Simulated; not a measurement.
# LuP (Fm-3m): convergence with cutoff

Aim: find how far cutoff must go before the results for LuP settle, at PBEsol. This setting moves, with any that are tied to it; all else stays.

Everything below comes from runs of the program. Logs are shortened: lines on timing, memory, paths and dates and some standing lists are left out, and cuts for length are marked.

## 1. The structure

The structure is cubic, space group Fm-3m (No. 225). Conventional cell: a = 5.524 Å, b = 5.524 Å, c = 5.524 Å, α = 90.00°, β = 90.00°, γ = 90.00°. Around Lu (site symmetry m-3m) lie 6 P at 2.76 Å. Around P (site symmetry m-3m) lie 6 Lu at 2.76 Å.

The cell comes from a database or a generator and needn't be the stable form of this composition.

## 2. With cutoff 80 eV

input.yaml reads:

```yaml
crystal:
  lattice:
    - [0.0, 2.7618574834, 2.7618574834]
    - [2.7618574834, 0.0, 2.7618574834]
    - [2.7618574834, 2.7618574834, 0.0]
  atoms:
    - { symbol: Lu, position: [0.0, 0.0, 0.0] }
    - { symbol: P, position: [0.5, 0.5, 0.5] }
kpoints:
  mp_grid: { grid: [8, 8, 8] }
scf:
  occupations: { method: fermi_dirac, width: 0.05 }
hamiltonian:
  xc: pbesol
  pseudopotentials: { kind: all_electron, lapw: { basis_error: 0.001 } }
output:
  forces: true
  stress: true
  eigenvalues: true
basis:
  ecutwfc: 80
```

Potentials or basis: all-electron LAPW, scalar-relativistic.

Launch:

```bash
$ dft run input.yaml --threads 1 --pin off --max-ram 3072MiB --backend cpu --events-out ev --progress --plain --runs-dir out
```

Standard output:

```text
Warning: RAYON_NUM_THREADS=1 ignored (pool sized by the plan → 1); use --threads N
LAPW: plane waves up to 4.582 Å⁻¹, error target 1.0e-3 eV per atom; small_component_spin mean_spin; the cutoff is typed (target and bands ask for 209.3 eV, largest radius times wave number 7.3, largest estimated error of a free atom 2.5e-1 eV); P in spheres of 1.167 Å, 13 of its electrons in bands, Dirac shells []; Lu in spheres of 1.595 Å, 35 of its electrons in bands, Dirac shells [] (how accurate: hamiltonian.pseudopotentials.lapw.basis_error, Limitations)
Engine: dft, aarch64-unknown-linux-gnu
Pseudopotentials: kind: all_electron
Pseudopotential: Lu, LAPW, valence charge 35, lapw/all_electron/scalar/gaussian/Lu, Koelling and Harmon's equation, gaussian nucleus
Pseudopotential: P, LAPW, valence charge 13, lapw/all_electron/scalar/gaussian/P, Koelling and Harmon's equation, gaussian nucleus
Functional definition: PBEsol
  exchange = pbesol_x
  correlation = pbesol_c
Crystal: 2 atoms, lattice volume = 42.134 Å³
Basis set: ecut = 79.99999999999999 eV, 65 PW (Γ), exchange–correlation at level 2
Bands: 29, of which v1, the nominal top of the filled ones, is band 24 counted from 1 (23 counted from 0)
Symmetry: 48 space group operations
Space group: Fm-3m (ITA 225), of the structure as read, at distance tolerance 3.5e-5 Å
k-points: 29 of 512
Non-local potential: Lu, projectors of the file, none
Non-local potential: P, projectors of the file, none
Initial density: superposition of atomic densities (chi_scale 0.1, normalization cell, long waves kept (reshape's long-wave potential 0.00 eV rms))
Initial wavefunctions: plane waves of lowest kinetic energy (no species holds an atomic orbital)
Functional: x = pbesol(κ = 0.804, μ = 0.12345679012345678), c = pbesol(β = 0.046)
iter 1 solved again at ethr=2.51e-3 eV; its pass at ethr=1.00e-1 eV (dr2=1.20e0 eV) is discarded
SCF iter   1: F=—  HF=-405418.875367 eV  |F-HF|=—  |Δ(HF+E_count)|=         —  Δρ=3.83e-2  dr2=1.20e0  ethr=2.51e-3  ⟨swp⟩=2.0  Hψ=5306  notcnv=0
preconditioner: auto → none  [insulator: Δε(μ)=0.244 eV  Ē_g=12.720 eV  σ=0.050 eV  W_gap=0.83  n_scr=14 (ndim 8)  ℏωp=30.3 eV  f_vac=0.000  D(μ)=0.09/eV (n_scr^D=0)  ε∞_Penn≈6.7]
iter 2 solved again at ethr=1.11e-4 eV; its pass at ethr=2.51e-3 eV (dr2=5.35e-2 eV) is discarded
SCF iter   2: F=—  HF=-405418.562529 eV  |F-HF|=—  |Δ(HF+E_count)|=   3.13e-1  Δρ=1.13e-2  dr2=5.35e-2  ethr=1.11e-4  ⟨swp⟩=2.0  Hψ=4230  notcnv=0
SCF iter   3: F=—  HF=-405418.450222 eV  |F-HF|=—  |Δ(HF+E_count)|=   1.12e-1  Δρ=6.31e-3  dr2=1.53e-2  ethr=1.11e-4  ⟨swp⟩=2.9  Hψ=2634  notcnv=0
SCF iter   4: F=—  HF=-405418.441134 eV  |F-HF|=—  |Δ(HF+E_count)|=         —  Δρ=3.45e-3  dr2=4.38e-3  ethr=3.20e-5  ⟨swp⟩=2.0  Hψ=2350  notcnv=0
the basis was enlarged: its passes take 438.1 KiB over the memory plan, 1 of 1 planned eigensolver slots
SCF iter   5: F=—  HF=-405418.441613 eV  |F-HF|=—  |Δ(HF+E_count)|=   4.79e-4  Δρ=5.96e-4  dr2=1.17e-4  ethr=9.13e-6  ⟨swp⟩=2.0  Hψ=2438  notcnv=0
SCF iter   6: F=—  HF=-405418.441661 eV  |F-HF|=—  |Δ(HF+E_count)|=   4.86e-5  Δρ=6.83e-5  dr2=1.20e-6  ethr=2.44e-7  ⟨swp⟩=2.0  Hψ=2466  notcnv=0
SCF iter   7: F=-405418.441662 eV  HF=-405418.441662 eV  |F-HF|=7.16e-9  |Δ(HF+E_count)|=   1.10e-6  Δρ=5.23e-6  dr2=5.87e-9  ethr=2.51e-9  ⟨swp⟩=2.0  Hψ=2466  notcnv=0
SCF 1 converged in 7 iterations: F = -405418.441662 eV  dr2 = 5.87e-9
the basis misses lapw.basis_error, or isn't shown to meet it; the report's basis errors tell why
SCF converged after 7 iterations
Free energy (F): -405418.441662 eV
Harris-Foulkes:  -405418.441662 eV  (|F-HF|=7.16e-9)
Internal energy: -405418.439533 eV  (E = F + TS)
E sigma→0 (E₀):  -405418.440598 eV
Entropy (-TS):   -0.002129 eV (-1.064 meV/atom)
Fermi energy:    13.703230 eV
--- Per-component energies (eV) ---
  E_band       = -2604.100338
  E_kinetic    = 448661.580730
  E_xc         = -8704.042390
  E_electrostatic = -845375.977874  (all electrons and nuclei)
  E_smearing   = -0.002129  (= −TS)
  E_closure    = 0.000000  (closes the sum)
  E_atoms      = -405404.819329  (free atoms, spherical and without spin; not in F)
  Σ components = -405418.441662   (vs F -405418.441662, Δ=0.00e0)
  Basis errors (estimates in eV, not in F): energy 1.2e-1 per atom: plane waves 1.2e-1 (1.0e-1 summed), levels above the bands 3.1e-40, relativity 3.1e-8, radial functions 3.9e-5, core shells 2.1e-7; eigenvalues (radial functions only) 1.8e-6; not estimated: angular momenta, meshes, grids; target (lapw.basis_error) 1.0e-3, missed at the typed basis.ecutwfc; muffin-tin radii P 1.167 Å, Lu 1.595 Å
--- Forces (eV/Å), atoms counted from 1 ---
  atom   1  Lu     0.00000000    -0.00000000    -0.00000000
  atom   2  P     -0.00000000     0.00000000    -0.00000000
  max |Σ_I F_I| component: 5.78e-30 eV/Å
--- Stress (GPa, compression-positive) ---
       -2.714204       0.000000      -0.000000
        0.000000      -2.714204      -0.000000
       -0.000000      -0.000000      -2.714204
  P = ⅓ Tr σ = -2.7142 GPa (-27.142 kbar)
--- Band table (eV; the first three rows and the last of 29) ---
  k-point 0: bands = ["-172.4422", "-172.4422", "-172.4422", "-172.4328", "-172.4328", "-153.0130", "-103.7421", "-103.7421", "-103.7421", "-41.8592", "-12.5026", "-12.5026", "-12.5026", "2.6780", "9.2883", "9.2883", "9.2883", "9.3424", "9.3987", "9.3987", "9.3987", "14.3758", "14.3758", "14.3758", "15.3578", "15.3578", "15.3578", "16.2065", "16.2065"]
  k-point 1: bands = ["-172.4422", "-172.4422", "-172.4422", "-172.4328", "-172.4328", "-153.0130", "-103.7420", "-103.7420", "-103.7420", "-41.8583", "-12.5292", "-12.5048", "-12.5048", "2.8975", "9.2811", "9.3007", "9.3007", "9.3463", "9.3926", "9.3926", "9.3990", "12.9840", "13.5377", "13.5377", "15.7220", "15.7220", "15.8076", "17.2914", "17.2914"]
  k-point 2: bands = ["-172.4422", "-172.4422", "-172.4422", "-172.4328", "-172.4328", "-153.0130", "-103.7421", "-103.7419", "-103.7419", "-41.8563", "-12.5958", "-12.5119", "-12.5119", "3.4976", "9.2493", "9.3275", "9.3275", "9.3535", "9.3783", "9.3783", "9.3998", "11.1091", "12.5383", "12.5383", "16.1558", "16.5219", "16.5219", "19.1694", "19.1694"]
  k-point 28: bands = ["-172.4422", "-172.4422", "-172.4422", "-172.4328", "-172.4328", "-153.0129", "-103.7421", "-103.7421", "-103.7420", "-41.8518", "-12.6115", "-12.6115", "-12.5704", "4.4919", "9.3072", "9.3496", "9.3496", "9.3757", "9.3757", "9.3847", "9.3959", "11.0842", "11.0842", "11.1418", "16.9850", "16.9850", "17.3471", "19.5161", "19.6401"]
```

It took 3.9 s on 1 thread of Arm Neoverse V2, shared host; peak memory 0.25 GiB.

Results:

* Free energy: -405418.4417 eV
* Pressure: -2.7 GPa
* Band gap on the k mesh: none (metal or under the smearing width)

## 3. With cutoff 110 eV

input.yaml: that of step 2 with these lines changed.

```diff
@@ -20,2 +20,2 @@
 basis:
-  ecutwfc: 80
+  ecutwfc: 110
```

Potentials or basis: all-electron LAPW, scalar-relativistic.

Launch:

```bash
$ dft run input.yaml --threads 1 --pin off --max-ram 3072MiB --backend cpu --events-out ev --progress --plain --runs-dir out
```

Run time: 4.2 s. Hardware: 1 thread of Arm Neoverse V2, shared host; peak memory 0.26 GiB.

What came out:

* Free energy: -405418.6447 eV
* Pressure: -3.4 GPa
* Band gap on the k mesh: none (metal or under the smearing width)

## 4. With cutoff 140 eV

input.yaml: that of step 3 with these lines changed.

```diff
@@ -20,2 +20,2 @@
 basis:
-  ecutwfc: 110
+  ecutwfc: 140
```

Launch:

```bash
$ dft run input.yaml --threads 1 --pin off --max-ram 3072MiB --backend cpu --events-out ev --progress --plain --runs-dir out
```

It took 5 s on 1 thread of Arm Neoverse V2, shared host; peak memory 0.26 GiB.

What came out:

* Free energy: -405418.6762 eV
* Pressure: -3.6 GPa
* Band gap on the k mesh: none (metal or under the smearing width)

## 5. With cutoff 180 eV

input.yaml: that of step 4 with these lines changed.

```diff
@@ -20,2 +20,2 @@
 basis:
-  ecutwfc: 140
+  ecutwfc: 180
```

Launch:

```bash
$ dft run input.yaml --threads 1 --pin off --max-ram 3072MiB --backend cpu --events-out ev --progress --plain --runs-dir out
```

It took 5.6 s on 1 thread of Arm Neoverse V2, shared host; peak memory 0.26 GiB.

Results:

```
Free energy            : -405418.6843 eV
Pressure               : -3.6 GPa
Band gap on the k mesh : none (metal or under the smearing width)
```

## 6. With cutoff 230 eV

input.yaml: that of step 5 with these lines changed.

```diff
@@ -20,2 +20,2 @@
 basis:
-  ecutwfc: 180
+  ecutwfc: 230
```

Potentials or basis: all-electron LAPW, scalar-relativistic.

Launch:

```bash
$ dft run input.yaml --threads 1 --pin off --max-ram 3072MiB --backend cpu --events-out ev --progress --plain --runs-dir out
```

Run time: 6.5 s. Hardware: 1 thread of Arm Neoverse V2, shared host; peak memory 0.28 GiB.

Results:

```yaml
Free_energy: -405418.6858 eV
Pressure: -3.6 GPa
Band_gap_on_the_k_mesh: none (metal or under the smearing width)
```

## 7. With cutoff 290 eV

input.yaml: that of step 6 with these lines changed.

```diff
@@ -20,2 +20,2 @@
 basis:
-  ecutwfc: 230
+  ecutwfc: 290
```

Launch:

```bash
$ dft run input.yaml --threads 1 --pin off --max-ram 3072MiB --backend cpu --events-out ev --progress --plain --runs-dir out
```

It took 9.2 s on 1 thread of Arm Neoverse V2, shared host; peak memory 0.32 GiB.

Results:

```yaml
Free_energy: -405418.6860 eV
Pressure: -3.6 GPa
Band_gap_on_the_k_mesh: none (metal or under the smearing width)
```

## 8. With cutoff 360 eV

input.yaml: that of step 7 with these lines changed.

```diff
@@ -20,2 +20,2 @@
 basis:
-  ecutwfc: 290
+  ecutwfc: 360
```

Launch:

```bash
$ dft run input.yaml --threads 1 --pin off --max-ram 3072MiB --backend cpu --events-out ev --progress --plain --runs-dir out
```

Wall time 12 s (1 thread of Arm Neoverse V2, shared host); peak memory 0.38 GiB.

Results:

```yaml
Free_energy: -405418.6860 eV
Pressure: -3.6 GPa
Band_gap_on_the_k_mesh: none (metal or under the smearing width)
```

## 9. With cutoff 450 eV

input.yaml: that of step 8 with these lines changed.

```diff
@@ -20,2 +20,2 @@
 basis:
-  ecutwfc: 360
+  ecutwfc: 450
```

Potentials or basis: all-electron LAPW, scalar-relativistic.

Launch:

```bash
$ dft run input.yaml --threads 1 --pin off --max-ram 3072MiB --backend cpu --events-out ev --progress --plain --runs-dir out
```

It took 19 s on 1 thread of Arm Neoverse V2, shared host; peak memory 0.48 GiB.

Results (log left out):

```yaml
Free_energy: -405418.6860 eV
Pressure: -3.6 GPa
Band_gap_on_the_k_mesh: none (metal or under the smearing width)
```

## 10. With cutoff 560 eV

input.yaml: that of step 9 with these lines changed.

```diff
@@ -20,2 +20,2 @@
 basis:
-  ecutwfc: 450
+  ecutwfc: 560
```

Launch:

```bash
$ dft run input.yaml --threads 1 --pin off --max-ram 3072MiB --backend cpu --events-out ev --progress --plain --runs-dir out
```

It took 27 s on 1 thread of Arm Neoverse V2, shared host; peak memory 0.65 GiB.

It converged, with:

* Free energy: -405418.6860 eV
* Pressure: -3.6 GPa
* Band gap on the k mesh: none (metal or under the smearing width)

## 11. Summary

```
cutoff  energy less the tightest run, at zero smearing (meV/atom)  pressure (GPa)  SCF cycles  CPU time (s)  peak memory (GiB)
 80 eV                                                     122.16           -2.71           7           3.9               0.25
110 eV                                                      20.65           -3.44           7           4.2               0.26
140 eV                                                       4.88           -3.58           7             5               0.26
180 eV                                                       0.82           -3.62           7           5.6               0.26
230 eV                                                       0.10           -3.63           7           6.5               0.28
290 eV                                                       0.01           -3.63           7           9.2               0.32
360 eV                                                       0.00           -3.63           7            12               0.38
450 eV                                                       0.00           -3.63           7            19               0.48
560 eV                                                       0.00           -3.63           7            27               0.65
```

Against the tightest run, the energy stays within 1 meV/atom from 180 eV on; the pressure stays within 0.1 GPa from 140 eV on. The tightest run that finished is the yardstick and may itself not be fully converged.
